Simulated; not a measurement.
## What a change of settings does to a run on Li3Au

The cell is COD entry 1510223, as deposited and not checked against the literature; nothing was relaxed.

First run: DFT, PBE, all-electron PAW with datasets made for the crystal, scalar-relativistic.

Command: `dft run input.yaml --threads 1 --pin off --max-ram 4096MiB --backend cpu --events-out ev --progress --plain --runs-dir out` The run took 13 s on 1 thread of Arm Neoverse V2, on a shared host, peak memory 0.47 GiB.

```yaml
crystal:
  lattice:
    - [0.0, 3.151, 3.151]
    - [3.151, 0.0, 3.151]
    - [3.151, 3.151, 0.0]
  atoms:
    - { symbol: Li, position: [0.25, 0.25, 0.25] }
    - { symbol: Li, position: [0.75, 0.75, 0.75] }
    - { symbol: Li, position: [0.5, 0.5, 0.5] }
    - { symbol: Au, position: [0.0, 0.0, 0.0] }
kpoints:
  mp_grid: { grid: [10, 10, 10] }
  band_path:
    path:
      - [0.0, 0.0, 0.0]
      - [0.5, 0.0, 0.5]
      - [0.625, 0.25, 0.625]
      - [0.375, 0.375, 0.75]
      - [0.0, 0.0, 0.0]
      - [0.5, 0.5, 0.5]
      - [0.5, 0.25, 0.75]
      - [0.5, 0.0, 0.5]
    npoints: 8
scf:
  occupations: { method: fermi_dirac, width: 0.03 }
hamiltonian:
  xc: pbe
  pseudopotentials: { kind: all_electron, datasets: crystal }
output:
  forces: true
  stress: true
  eigenvalues: true
  efg: { contact_densities: true }
```

Result: converged; pressure -0.08 GPa; no gap on the k mesh; 8 SCF iterations.

Spin–orbit coupling is left out, though it moves levels of the heavy atoms by tenths of an eV or more.

The input is then changed:

```diff
@@ -9,4 +9,5 @@
     - { symbol: Li, position: [0.5, 0.5, 0.5] }
     - { symbol: Au, position: [0.0, 0.0, 0.0] }
+  symmetry: { detect: false }
 kpoints:
   mp_grid: { grid: [10, 10, 10] }
@@ -23,5 +24,5 @@
     npoints: 8
 scf:
-  occupations: { method: fermi_dirac, width: 0.03 }
+  occupations: { method: fermi_dirac, width: 0.2 }
 hamiltonian:
   xc: pbe
```

Task: What does the second run give?

Result: It converged; pressure -0.01 GPa; no gap on the k mesh; 9 SCF iterations.
